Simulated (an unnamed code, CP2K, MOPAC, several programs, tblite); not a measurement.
Energy against volume for a 2-atom cell of NaCl started from a crystallographic database, at fixed shape and fractional coordinates, computed by several methods (PBE and r2SCAN, where shown, with plane waves in the unnamed code); the cell shown is that of r2SCAN. Space group Fm-3m (No. 225), cubic; a = 5.605 Å in the conventional setting, 22.02 Å³ an atom. Na is surrounded by 6 Cl at 2.80 Å; Cl is surrounded by 6 Na at 2.80 Å. Calculated for a static, non-magnetic cell. Energies count from each curve's lowest point; fits are third-order Birch-Murnaghan.

```
Na Cl
1.0
     0.00000    2.80273    2.80273
     2.80273    0.00000    2.80273
     2.80273    2.80273    0.00000
Na Cl
1 1
Direct
  0.00000 0.00000 0.00000
  0.50000 0.50000 0.50000
```

PM7 (MOPAC), on the shape of the cell shown, as a cluster of 64 atoms at the zone centre:
```csv
V (Å³/atom),E (meV/atom)
19.374,84.12
20.695,21.03
22.016,0.00
23.337,10.60
24.658,39.87
```
The points scatter about the fit by more than 0.3 meV an atom, so no fit is quoted.

PBE/DZVP (CP2K), on the shape of the cell shown:
```csv
V (Å³/atom),E (meV/atom)
19.374,64.84
20.695,21.48
22.016,0.00
23.337,0.15
24.658,6.01
```
The points scatter about the fit by more than 0.3 meV an atom, so no fit is quoted.

light PBE (260 eV and a coarse mesh), on the shape of the cell shown:
```
V (Å³/atom)  E (meV/atom)
     20.255         32.19
     21.136         10.81
     22.016          5.10
     22.897          0.00
     23.778         10.18
     24.658          5.48
```
The points scatter about the fit by more than 0.3 meV an atom, since at so low a cutoff the number of plane waves jumps with the volume, so no fit is quoted.

GFN2-xTB (tblite), on the shape of the cell shown, as a cluster of 64 atoms at the zone centre:

| V (Å³/atom) | E (meV/atom) |
| --- | --- |
| 19.374 | 38.91 |
| 20.695 | 14.04 |
| 22.016 | 2.12 |
| 23.337 | 0.00 |
| 24.658 | 5.48 |

V₀ = 22.99 Å³ an atom and B₀ = 17 GPa.

Q: PBE, on the shape of its own relaxed cell, gives
```csv
V (Å³/atom),E (meV/atom)
21.694,7.10
22.386,1.72
23.078,0.00
23.771,1.36
24.463,5.34
```
What equilibrium volume and bulk modulus follow?

A: V₀ = 23.10 Å³ an atom and B₀ = 24 GPa.

Wall time of the runs: PBE single point in the unnamed code (11 runs, 2 atoms), 0.29 to 0.52 s each on 2 threads. They ran on Arm Neoverse N1 or Arm Neoverse V1. Each time covers all that its run computed. The hosts were shared with other jobs. The unnamed code was a development build.
